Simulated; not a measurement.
# B$_{2}$W: do energies and stresses tell the same story?

The calculation used DFT r2SCAN, scalar-relativistic, plane waves, PAW.

Cutoff 500 eV; k points 18×18×12 on the computed 3-atom cell (Γ-centred); Gaussian smearing, width 0.10 eV; no spin polarisation.

Relaxed cell: P6/mmm, a = 3.006 Å, b = 3.006 Å, c = 3.351 Å, α = 90.00°, β = 90.00°, γ = 120.00°, 3 atoms in the primitive cell. Whether it is the stable form of this composition wasn't checked.

Energies at zero smearing and pressures from the stress tensor, at volumes with shape and atoms relaxed:
| V (Å³/atom) | E − E(first) (meV/atom) | P (GPa) |
| --- | --- | --- |
| 7.695 | 0.00 | 55.37 |
| 7.957 | -76.09 | 38.14 |
| 8.219 | -126.12 | 23.41 |
| 8.482 | -153.81 | 10.79 |
| 8.744 | -162.32 | 0.01 |
| 9.006 | -154.53 | -9.15 |
| 9.269 | -133.01 | -16.93 |
| 9.618 | -86.19 | -25.64 |

Q: Check P = −dE/dV between neighbouring volumes, and get the bulk modulus from the pressures alone.

A: With 1 eV/Å³ = 160.2 GPa:
```
middle V (Å³/atom)  −ΔE/ΔV (GPa) mean P (GPa)
             7.826        46.472        46.751
             8.088        30.557        30.774
             8.351        16.913        17.099
             8.613         5.200         5.396
             8.875        -4.762        -4.573
             9.138       -13.144       -13.043
             9.444       -21.443       -21.287
```

The two differ by 0.28 GPa at most. The mean of two end pressures misses the average over a step by about ΔV² P″/12, up to 0.21 GPa here; with that taken off 0.08 GPa remains. The stress is the derivative of the free energy, not of the energy at zero smearing, and with free energies 0.03 GPa remains. Around V = 8.744 Å³/atom, the two neighbours give B = −V ΔP/ΔV = 8.744 × 19.94 / 0.525 = 332.3 GPa, against B0 = 330.0 GPa from the Birch–Murnaghan fit of the energies.

Spin–orbit coupling is left out, which can shift energies with elements as heavy as these.

Wall-clock times with 3 atoms in the input, where recorded: r2SCAN fixed-volume relaxation (7 runs), 85 s to 1.9 min each; r2SCAN cell relaxation, 2.5 min; r2SCAN single point, 2.6 min. They ran on one thread of Intel Xeon at 2.5 GHz (Skylake/Cascade Lake). Launch command: `dft run input.yaml --threads 1 --pin off --max-ram 2560MiB --backend cpu --events-out ev --progress --plain --runs-dir out`. The times give a sense of scale, and aren't a controlled comparison. The hosts were shared with other jobs. The program was a development build.
